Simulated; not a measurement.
The system is KMnF3.

```
Mn K F
1.0
     4.18930    0.00000    0.00000
     0.00000    4.18930    0.00000
     0.00000    0.00000    4.18930
Mn K F
1 1 3
Direct
  0.00000 0.00000 0.00000
  0.50000 0.50000 0.50000
  0.00000 0.00000 0.50000
  0.00000 0.50000 0.00000
  0.50000 0.00000 0.00000
```

Alike in all runs: program unnamed; functional PBE; potentials or basis built-in PAW; cutoff 420 eV (not typed: the program's choice for these potentials); k mesh 5 × 5 × 5; occupations fermi-dirac, width 0.05 eV.

Task: Only the start or the spin constraint differs. Which run ends lowest in energy?
A. collinear spin, ferromagnetic start of up to 4 μB; fixed moment 4
B. collinear spin, ferromagnetic start of up to 2 μB; fixed moment 2
C. collinear spin, program default start; fixed moment 0
D. collinear spin, ferromagnetic start of up to 1 μB; fixed moment 1
E. collinear spin, ferromagnetic start of up to 5 μB; fixed moment 5
F. collinear spin, ferromagnetic start of up to 3 μB; fixed moment 3

Result: E.

```tsv
start	free energy over the lowest (meV/atom)	net moment (μB)	site or absolute moments (μB)	gap
collinear spin, program default start; fixed moment 0	560.8	0.00	-	-
collinear spin, ferromagnetic start of up to 3 μB; fixed moment 3	312.0	3.00	Mn +2.58; K -0.00; F +0.02	-
collinear spin, ferromagnetic start of up to 8 μB; fixed moment 8	2840.2	8.00	Mn +4.24; K +0.17; F +0.62	-
collinear spin, ferromagnetic start of up to 1 μB; fixed moment 1	503.3	1.00	Mn +0.79; K -0.00; F +0.02	-
collinear spin, ferromagnetic start of up to 6 μB; fixed moment 6	805.0	6.00	Mn +4.19; K +0.04; F +0.26	-
collinear spin, ferromagnetic start of up to 5 μB; fixed moment 5	0.0	5.00	Mn +4.16; K +0.00; F +0.08	-
collinear spin, ferromagnetic start of up to 4 μB; fixed moment 4	155.3	4.00	Mn +3.39; K -0.00; F +0.04	-
collinear spin, ferromagnetic start of up to 2 μB; fixed moment 2	438.8	2.00	Mn +1.74; K -0.00; F +0.01	-
```

All polarised runs hold their moment fixed, so the table maps the energy against it. A still lower state may exist.

Caveats: the total moment is fixed, so each spin has its own Fermi level; a cell with one magnetic atom can't hold antiferromagnetic order, which such compounds often take (some runs).

Cost: 8 timed runs behind this (PBE single point; inputs of 5 atoms) took 1.2 to 2.2 s of wall time each (median 1.6 s), on 2 threads of Intel Xeon Platinum 8488C (Sapphire Rapids). Launch command: `dft run input.yaml --threads 2 --pin off --max-ram 5632MiB --backend cpu --events-out ev --progress --plain --runs-dir out`. The hosts were shared, so the times are rough. The program was a development build.
